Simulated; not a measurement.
# Cr3GaN (Pm-3m): a series of runs

Runs on Cr3GaN. Level: PBEsol. Tasks: single point.

Program: an electronic-structure code. These are calculated values, not measurements. Logs are shortened: lines on timing, memory, paths and dates and some standing lists are left out, and cuts for length are marked.

## Step 1: Starting point

Symmetry: Pm-3m, No. 221, cubic system. The conventional cell has a = 3.829 Å, b = 3.829 Å, c = 3.829 Å, α = 90.00°, β = 90.00°, γ = 90.00°. Ga (site symmetry m-3m) is surrounded by 12 Cr at 2.71 Å. Cr (site symmetry 4/mmm) is surrounded by 2 N at 1.91 Å. N (site symmetry m-3m) is surrounded by 6 Cr at 1.91 Å.

The cell comes from a database or a generator and needn't be the stable form of this composition.

## Step 2: Single point, PBEsol, collinear spin, program default start

Contents of input.yaml:

```yaml
crystal:
  lattice:
    - [3.829202, 0.0, 0.0]
    - [0.0, 3.829202, 0.0]
    - [0.0, 0.0, 3.829202]
  atoms:
    - { symbol: Ga, position: [0.0, 0.0, 0.0] }
    - { symbol: Cr, position: [0.5, 0.5, 0.0] }
    - { symbol: Cr, position: [0.0, 0.5, 0.5] }
    - { symbol: Cr, position: [0.5, 0.0, 0.5] }
    - { symbol: "N", position: [0.5, 0.5, 0.5] }
hamiltonian:
  xc: pbesol
  pseudopotentials: { kind: paw }
magnetization:
  spin_polarized: true
  initial_magnetization: 0.0
  spin_locking: { lock_magnetization: hard }
kpoints:
  mp_grid: { grid: [6, 6, 6] }
scf:
  occupations: { method: fermi_dirac, width: 0.05 }
  lower_state_search: "off"
output:
  forces: true
  stress: true
  eigenvalues: true
```

Potentials or basis: built-in PAW.

Launch:

```bash
$ dft run input.yaml --threads 2 --pin off --max-ram 5632MiB --backend cpu --events-out ev --progress --plain --runs-dir out
```

The program printed:

```text
Warning: output.stress: scf.convergence.dr2_threshold = 1e-7 eV (the SCF's general default) is looser than the 5e-10 eV advised for a printed stress (1e-10 eV for each atom of the cell: 5). What an SCF threshold leaves in a stress goes as its square root, and in the free energy as the threshold itself, and one threshold admits the most on a small cell: of the crystals measured, under no hybrid functional and no lock of the moments, on runs that ended without the residual-converged pass, on stresses that held no estimate of that error, the worst erred by over 100 MPa in a component at 1e-7 eV an atom and by under 5 at 1e-10. Set scf.convergence.dr2_threshold to 5e-10 eV or tighter. The threshold is an SCF's pass mark: one that does not reach it within its budget of iterations ends unconverged, or closes short of it on a stop that the run arms, and scf.convergence.dr2_threshold's page says what that costs each kind of run
Warning: RAYON_NUM_THREADS=2 ignored (pool sized by the plan → 2); use --threads N
Engine: dft, aarch64-unknown-linux-gnu
Pseudopotentials: kind: paw
Pseudopotential: Ga, paw, valence charge 13, recommended cutoff 420 eV (normal), Ga.paw
Pseudopotential: Cr, paw, valence charge 14, recommended cutoff 420 eV (normal), Cr.paw
Pseudopotential: N, paw, valence charge 5, recommended cutoff 420 eV (normal), N.paw
Functional definition: PBEsol
  exchange = pbesol_x
  correlation = pbesol_c
Crystal: 5 atoms, lattice volume = 56.147 Å³
Basis set: ecut = 420 eV, 1045 PW (Γ), exchange–correlation on 54×54×54 points (8 copies of the dense FFT grid, shifted against one another)
Bands: 36, of which v1, the nominal top of the filled ones, is band 30 counted from 1 (29 counted from 0)
Symmetry: 48 space group operations
Space group: Pm-3m (ITA 221), of the structure as read, at distance tolerance 3.8e-5 Å
k-points: 20 of 216
Non-local potential: Ga, projectors of the file, l = 0: 2, l = 1: 2, l = 2: 3, l = 3: 1
Non-local potential: Cr, projectors of the file, l = 0: 3, l = 1: 2, l = 2: 3, l = 3: 1
Non-local potential: N, projectors of the file, l = 0: 2, l = 1: 2, l = 2: 1
PAW form: soft (Blöchl's): semilocal exchange-correlation on the pseudo side does not see the compensation charge
PAW frozen core: Ga, regenerated for the run's functional, and the local potential with it (the file was generated under x = pbe(κ = 0.804, μ = 0.2195149727645171), c = pbe(β = 0.06672455060314922))
PAW frozen core: Cr, regenerated for the run's functional, and the local potential with it (the file was generated under x = pbe(κ = 0.804, μ = 0.2195149727645171), c = pbe(β = 0.06672455060314922))
PAW frozen core: N, regenerated for the run's functional, and the local potential with it (the file was generated under x = pbe(κ = 0.804, μ = 0.2195149727645171), c = pbe(β = 0.06672455060314922))
PAW one-centre angular grid: Ga, 590 points (default); XC on 64 Gauss nodes
PAW one-centre angular grid: Cr, 590 points (default); XC on 64 Gauss nodes
PAW one-centre angular grid: N, 110 points (default); XC on 64 Gauss nodes
Initial density: superposition of atomic densities (chi_scale 0.1, normalization cell, long waves kept (reshape's long-wave potential 0.01 eV rms))
Initial wavefunctions: pseudopotential atomic-orbital guess
Functional: x = pbesol(κ = 0.804, μ = 0.12345679012345678), c = pbesol(β = 0.046)
SCF iter   1: F=—  HF=-14175.538810 eV  |F-HF|=—  |Δ(HF+E_count)|=         —  Δρ=9.91e-2 (↑9.91e-2 ↓9.91e-2)  dr2=2.18e1  dr2_m=0.00e0  M=0.000 μB ∫|m|=0.000 μB  β_m=0.30  ethr=3.10e-3  ⟨swp⟩=5.5  Hψ=2364  notcnv=0
preconditioner: auto → Resta (q_TF=auto, 2.759 Å⁻¹)  ε∞=10.6  [insulator: Δε(μ)=0.141 eV  Ē_g=9.601 eV  σ=0.050 eV  W_gap=0.52  n_scr=18 (ndim 8)  ℏωp=29.7 eV  f_vac=0.000  D(μ)=2.75/eV (n_scr^D=26)  ε∞_Penn≈10.6]
spin=Collinear: Resta preconditioning applied to the charge; magnetization (m = ρ↑ − ρ↓) channel mixes plain (no charge-response kernel on spin).
[... 18 lines left out ...]
Per-site moments (μB) at R_I (Å): [(0.0, 1.1169075640523995), (0.0, 0.7897729125), (0.0, 0.7897729125), (0.0, 0.7897729125), (0.0, 0.7897729125)]
Free energy (F): -14170.957877 eV
Harris-Foulkes:  -14170.957877 eV  (|F-HF|=2.19e-8)
Internal energy: -14170.903969 eV  (E = F + TS)
E sigma→0 (E₀):  -14170.930923 eV
Entropy (-TS):   -0.053908 eV (-10.782 meV/atom)
Fermi energy:    16.708151 (↑ 16.708151, ↓ 16.708151) eV
--- Per-component energies (eV) ---
  E_band       = -460.931756
  E_kinetic    = 1281.732485
  E_local      = -5600.173899  (includes V_loc(G=0)·N_el)
  E_nonlocal   = 713.004563
  E_hartree    = 2480.876442
  E_xc         = -545.898432
  E_vxc        = -669.647441  (∫ρ·V_xc dr)
  E_paw        = -5574.128170  (= ΣΔE_a)
  E_vpaw       = -1147.598111  (= ΣTr[D̂ρ^β])
  E_aug_tail   = 0.001228  (compensation charges beyond the density's cutoff)
  E_ewald      = -6927.689262
  E_core_change = 1.371075  (= ΣΔE_core)
  E_smearing   = -0.053908  (= −TS)
  E_closure    = 0.000000  (closes the sum)
  Σ components = -14170.957877   (vs F -14170.957877, Δ=0.00e0)
--- Forces (eV/Å), atoms counted from 1 ---
  atom   1  Ga     0.00000000     0.00000000    -0.00000000
  atom   2  Cr     0.00000000    -0.00000000    -0.00000000
  atom   3  Cr     0.00000000     0.00000000    -0.00000000
  atom   4  Cr     0.00000000    -0.00000000    -0.00000000
  atom   5  N      0.00000000    -0.00000000    -0.00000000
  max |Σ_I F_I| component: 2.14e-28 eV/Å
--- Stress (GPa, compression-positive) ---
       -9.879494       0.000000       0.000000
        0.000000      -9.879494       0.000000
        0.000000       0.000000      -9.879494
  P = ⅓ Tr σ = -9.8795 GPa (-98.795 kbar)
--- Band table (eV; the first three rows and the last of 40) ---
  k-point 0 ↑: bands = ["-54.8377", "-54.7373", "-54.7373", "-26.5227", "-26.5227", "-26.5227", "-26.1963", "-26.1963", "-26.1963", "-26.1267", "-26.1267", "-26.1267", "-0.6963", "2.1453", "2.1453", "2.1659", "2.1659", "2.1659", "7.6795", "12.0275", "12.0275", "12.0275", "13.8931", "13.8931", "13.8931", "14.0998", "14.0998", "16.8327", "16.8327", "16.8327", "17.2189", "17.2189", "18.3747", "18.5510", "18.5510", "18.5510"]
  k-point 1 ↑: bands = ["-54.8318", "-54.7432", "-54.7372", "-26.5103", "-26.5103", "-26.5026", "-26.2008", "-26.2008", "-26.1977", "-26.1527", "-26.1349", "-26.1349", "-0.5392", "2.1493", "2.1584", "2.1670", "2.1681", "2.1681", "7.8656", "11.3184", "11.8358", "11.8358", "13.8451", "13.9629", "14.0064", "14.0064", "14.3265", "16.6492", "16.6492", "16.6972", "16.7241", "17.2210", "18.1868", "18.3790", "18.3790", "18.5513"]
  k-point 2 ↑: bands = ["-54.8165", "-54.7584", "-54.7371", "-26.4821", "-26.4821", "-26.4496", "-26.2174", "-26.2157", "-26.2157", "-26.2007", "-26.1487", "-26.1487", "-0.1951", "2.1574", "2.1694", "2.1726", "2.1726", "2.1844", "8.1719", "10.4885", "11.5358", "11.5358", "12.7240", "14.0684", "14.0684", "14.1204", "14.9032", "16.1999", "16.4896", "16.6608", "16.6608", "17.1923", "17.7115", "18.1527", "18.1527", "18.5523"]
  k-point 19 ↓: bands = ["-54.7702", "-54.7702", "-54.7702", "-26.8014", "-26.3828", "-26.3828", "-26.3828", "-26.2013", "-26.2013", "-26.0796", "-26.0796", "-26.0796", "1.4466", "2.1395", "2.1395", "2.1395", "2.2219", "2.2219", "8.7178", "8.7178", "8.7178", "9.8824", "14.5317", "14.5317", "14.5317", "15.5562", "15.5562", "15.5562", "15.7716", "15.7716", "15.7716", "17.2743", "17.2743", "18.3223", "18.3223", "18.3223"]
```

Wall time 1.8 s (2 threads of Arm Neoverse V2, shared host); peak memory 0.37 GiB.

Results:

| Item | Value |
| --- | --- |
| Free energy | -14170.9579 eV |
| Pressure | -9.9 GPa |
| Net moment | 0.00 μB per cell |
| Absolute moment | 0.00 μB per cell |

Caveat: the total moment is fixed, so each spin has its own Fermi level; the PAW data sets come from PBE, with cores solved anew for the run's functional, which leaves a small shift of forces and pressure; the thresholds are loose for stress.

## Step 3: Single point, PBEsol, collinear spin, ferromagnetic start

Contents of input.yaml:

```yaml
crystal:
  lattice:
    - [3.829202, 0.0, 0.0]
    - [0.0, 3.829202, 0.0]
    - [0.0, 0.0, 3.829202]
  atoms:
    - { symbol: Ga, position: [0.0, 0.0, 0.0] }
    - { symbol: Cr, position: [0.5, 0.5, 0.0], spin: 0.7333333333 }
    - { symbol: Cr, position: [0.0, 0.5, 0.5], spin: 0.7333333333 }
    - { symbol: Cr, position: [0.5, 0.0, 0.5], spin: 0.7333333333 }
    - { symbol: "N", position: [0.5, 0.5, 0.5] }
hamiltonian:
  xc: pbesol
  pseudopotentials: { kind: paw }
magnetization:
  spin_polarized: true
  initial_magnetization: 2.2
  spin_locking: { lock_magnetization: hard }
kpoints:
  mp_grid: { grid: [6, 6, 6] }
scf:
  occupations: { method: fermi_dirac, width: 0.05 }
  lower_state_search: "off"
output:
  forces: true
  stress: true
  eigenvalues: true
  write_density: true
  write_potential: true
  elf: true
  volumetric_format: npy
```

Potentials or basis: built-in PAW.

Launch:

```bash
$ dft run input.yaml --threads 2 --pin off --max-ram 5632MiB --backend cpu --events-out ev --progress --plain --runs-dir out
```

Run time: 4 s. Hardware: 2 threads of Arm Neoverse V2, shared host; peak memory 0.38 GiB.

Results (log left out):

```yaml
Free_energy: -14170.8558 eV
Pressure: -7.8 GPa
Net_moment: 2.20 μB per cell
Absolute_moment: 2.34 μB per cell
Site_moments: Ga -0.02; Cr +0.59; N -0.04 μB
```

Caveat: the total moment is fixed, so each spin has its own Fermi level; only a ferromagnetic start was run, and an antiferromagnetic order may lie lower in energy; the PAW data sets come from PBE, with cores solved anew for the run's functional, which leaves a small shift of forces and pressure; the thresholds are loose for stress.
